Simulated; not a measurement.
In$_{2}$Pt, DFT, PBEsol, PAW with the program's default frozen-core files, scalar-relativistic, run on 1 thread of Arm Neoverse V1 on a shared host.

The cell is COD entry 9009697, as deposited and not checked against the literature; nothing was relaxed. The listed cell was then made from it by scaling, straining or moving an atom.

Command: `dft run input.yaml --threads 1 --pin off --max-ram 4096MiB --backend cpu --events-out ev --progress --plain --runs-dir out`

```yaml
crystal:
  lattice:
    - [0.06364, 3.21382, 3.21382]
    - [3.21382, 0.06364, 3.21382]
    - [3.21382, 3.21382, 0.06364]
  atoms:
    - { symbol: In, position: [0.25, 0.25, 0.25] }
    - { symbol: In, position: [0.75, 0.75, 0.75] }
    - { symbol: Pt, position: [0.0, 0.0, 0.0] }
kpoints:
  mp_grid: { grid: [11, 11, 11] }
scf:
  occupations: { method: fermi_dirac, width: 0.08 }
hamiltonian:
  xc: pbesol
  pseudopotentials: { kind: paw }
output:
  forces: true
  stress: true
  eigenvalues: true
  efg: { contact_densities: true }
  write_density: true
  write_potential: true
  elf: true
  volumetric_format: npy
```

**Question.** How large is the problem that the program sets up?

**Answer.** 146 irreducible k-points, 1267 plane waves at Γ, 27 bands.

**Question.** Estimate the wall time and the peak memory.

**Answer.** 20 s of wall time for 6 SCF iterations, with a peak of 0.54 GiB. Times on shared machines scatter by tens of per cent.

**Question.** And the same cell and mesh by all-electron PAW (datasets made for this crystal), asked for forces, stress, eigenvalues, efg, on the same hardware?

**Answer.** 50 s, peak memory 1.1 GiB.
